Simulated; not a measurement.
MgTl:

```
CELL_PARAMETERS angstrom
3.62800 0.00000 0.00000
0.00000 3.62800 0.00000
0.00000 0.00000 3.62800
ATOMIC_POSITIONS crystal
Tl 0.50000 0.50000 0.50000
Mg 0.00000 0.00000 0.00000
```

- Program: an electronic-structure code
- Task: relaxation of cell and atoms
- Functional: LDA
- Potentials or basis: built-in PAW
- Cutoff: 420 eV (not typed: the program's choice for these potentials)
- k mesh: 7 × 7 × 7
- Occupations: fermi-dirac, width 0.05 eV
- Spin: no spin polarisation

At the start: volume 23.88 Å³/atom.

Task: How do energy, volume and symmetry change on relaxing?

Result: It ends after 4 steps and the volume is 22.38 Å³/atom (-6.3 %); space group Pm-3m (No. 221, to 0.05 Å).

Step by step:
```csv
step,energy change (eV),largest force (eV/Å),volume (Å³)
1,0.0000,0.0000,47.75
2,-0.0271,0.0000,44.90
3,-0.0272,0.0000,44.77
4,-0.0267,0.0000,44.77
```

Final structure:
```
Tl Mg
1.0
     3.55076    0.00000    0.00000
     0.00000    3.55076    0.00000
     0.00000    0.00000    3.55076
Tl Mg
1 1
Cartesian
  1.7754 1.7754 1.7754
  0.0000 0.0000 0.0000
```

Caveat: the plane-wave basis is chosen anew once the cell has moved, so the energies of steps on either side of that aren't comparable; the PAW data sets come from PBE, with cores solved anew for the run's functional, which leaves a small shift of forces and pressure.

Cost: the LDA cell relaxation behind this (2 atoms in its input) took 2.7 s (wall time) on 2 threads of Arm Neoverse V1, with a peak memory of 0.29 GiB. Launch command: `dft run input.yaml --threads 2 --pin off --max-ram 5632MiB --backend cpu --events-out ev --progress --plain --runs-dir out`. The host was shared, so the time is rough. The program was a development build.
